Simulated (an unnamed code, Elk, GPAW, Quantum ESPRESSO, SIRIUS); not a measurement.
# HfN: energy against volume and a worked fit

It takes space group F-43m (No. 216, cubic). Conventional cell: a = 4.910 Å, b = 4.910 Å, c = 4.910 Å, α = 90.00°, β = 90.00°, γ = 90.00°. Hf (site symmetry -43m) has 4 N at 2.13 Å as nearest neighbours. N (site symmetry -43m) has 4 Hf at 2.13 Å as nearest neighbours.

The cell comes from a database or a generator and needn't be the stable form of this composition.

The cell was scaled at fixed shape and fractions and run with SIRIUS, all-electron FP-LAPW, apw+lo standard; PBEsol, k mesh 9 × 9 × 9 on the cell of 2 atoms, fermi-dirac occupations of 0.05 eV, no spin polarisation, no spin-orbit coupling. Energies are those that the program minimises, any entropy of the smearing included. For a metal such a mesh isn't converged to the digits shown.

| V (Å³/atom) | energy over the lowest row (meV/atom) |
| --- | --- |
| 13.9055 | 11.51 |
| 14.2014 | ? |
| 14.4973 | 0.00 |
| 14.7931 | 5.67 |
| 15.0890 | 18.14 |
| 15.3849 | 36.68 |
| 15.6807 | 60.48 |

**Question.** Fit the third-order Birch-Murnaghan form, give V0, B0 and B′, and predict the energy left open.

**Answer.** With y = (V0/V)^(2/3), E = E0 + (9 V0 B0/16) [(y - 1)³ B′ + (y - 1)² (6 - 4y)]. Least squares through the rows shown give V0 = 14.4115 Å³/atom, E0 = -0.36 meV, B0 = 201.5 GPa (1 eV/Å³ = 160.218 GPa) and B′ = 4.11, with a largest miss of 0.06 meV. At V = 14.2014 the form with these constants gives 1.61 meV; the run gave 1.60 meV an atom. Other set-ups at this level, from all their volumes (Å³/atom, GPa): Elk, all-electron APW+lo, large basis: V0 14.408, B0 201.2; GPAW, PAW data sets generated for this functional: V0 14.513, B0 204.2; the unnamed code, all-electron LAPW, scalar-relativistic: V0 14.409, B0 201.2; Quantum ESPRESSO, GBRV 1.5 PBEsol: V0 14.424, B0 204.8.

Wall times with 2 atoms in the input: PBEsol equation of state in the unnamed code, 2.3 min on one thread. The times give a sense of scale. The hosts were shared with other jobs. The unnamed code was a development build. Quantum ESPRESSO was version 7.5.
